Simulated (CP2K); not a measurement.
GaAs:

```
As Ga
1.0
     3.99777    0.00000    0.00000
     1.99888    3.46217    0.00000
     1.99888    1.15406    3.26417
As Ga
1 1
Direct
  0.75000 0.75000 0.75000
  0.00000 0.00000 0.00000
```

Base run:

* Program: CP2K 2026.2
* Functional: PBE
* Dispersion: D3(BJ)+ATM
* Potentials or basis: POTENTIAL_UZH As GTH-PBE-q5, Ga GTH-PBE-q13; TZVP-MOLOPT-PBE-GTH basis
* Density cutoff: 6123 eV
* k mesh: 8 × 8 × 8
* Occupations: fermi-dirac, width 0.05 eV
* Spin: no spin polarisation

Its results: band gap on the k mesh 0.48 eV, direct; pressure 1.6 GPa.

Problem. After a change of settings the same cell gave: band gap on the k mesh 0.46 eV, direct; pressure 3.2 GPa. Which change was it?
A. dispersion from D3(BJ)+ATM to D3(BJ)
B. dispersion from D3(BJ)+ATM to D2
C. dispersion from D3(BJ)+ATM to D4
D. dispersion from D3(BJ)+ATM to rVV10

Solution. D.

Caveats: the basis of atomic orbitals isn't converged, which shifts pressures, moduli and gaps; the run breaks the cell's symmetry a little (some runs).

Timing: 7 timed runs behind this (inputs of 2 atoms) needed 44 to 56 s of wall time each (median 44 s), on one thread of Arm Neoverse V1. For example: PBE single point, 44 s; PBE+D2 single point, 44 s; PBE+D3 single point, 44 s; PBE+D4 single point, 45 s. This isn't a like-for-like benchmark. The hosts were shared with other jobs.
